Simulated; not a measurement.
CuI:

```
I Cu
1.0
     4.09020    0.00000    0.00000
     0.00000    4.09020    0.00000
     0.00000    0.00000    6.55146
I Cu
2 2
Direct
  0.00000 0.50000 0.74303
  0.50000 0.00000 0.25697
  0.00000 0.00000 0.00000
  0.50000 0.50000 0.00000
```

Measurements of this composition are mostly on another form, of space group No. 216.

```yaml
Program: an electronic-structure code
Task: single point
Functional: PBE
Potentials_or_basis: all-electron LAPW, scalar-relativistic
Cutoff: 276 eV (chosen from the basis error)
Basis_error_allowed: 0.001 eV/atom
k_mesh: 7 × 7 × 4
Occupations: fermi-dirac, width 0.05 eV
Spin: no spin polarisation
```

On this cell: pressure 1.3 GPa; largest force 0.148 eV/Å; band gap on the k mesh 1.61 eV, direct.

The same run follows on a disturbed copy (atoms moved at random, drawn with an rms of 0.05 Å):

```
I Cu
1.0
     4.09020    0.00000    0.00000
     0.00000    4.09020    0.00000
     0.00000    0.00000    6.55146
I Cu
2 2
Direct
  0.00001 0.50492 0.74861
  0.50959 0.00354 0.26260
  0.99713 0.00996 0.00266
  0.50532 0.49484 0.99710
```

Q: What changes?

A: The energy moves by +2.7 meV/atom; pressure 1.4 GPa; largest force 0.319 eV/Å; band gap on the k mesh 1.61 eV, direct.

Forces on the atoms (eV/Å):
```
I    0.104  0.068 -0.293
I   -0.122 -0.062  0.038
Cu   0.092 -0.043  0.075
Cu  -0.074  0.037  0.180
```

Stress tensor (GPa, compression positive):
```
 1.48 -0.01 -0.52
-0.01  1.14 -0.32
-0.52 -0.32  1.60
```

Caveats: spin-orbit coupling is left out, which moves the levels of the heavy elements; this functional lacks dispersion, which binds the layers, so the pressure and a relaxed spacing across them are unreliable (some runs).

Cost: of two timed runs behind this (PBE single point; inputs of 4 atoms), the shorter took 35 s of wall time and the longer 2.3 min, on 2 threads of Intel Xeon Platinum 8259CL (Skylake/Cascade Lake). Launch command: `dft run input.yaml --threads 2 --pin off --max-ram 6144MiB --backend cpu --events-out ev --progress --plain --runs-dir out`. The hosts were shared with other jobs. The program was a development build.
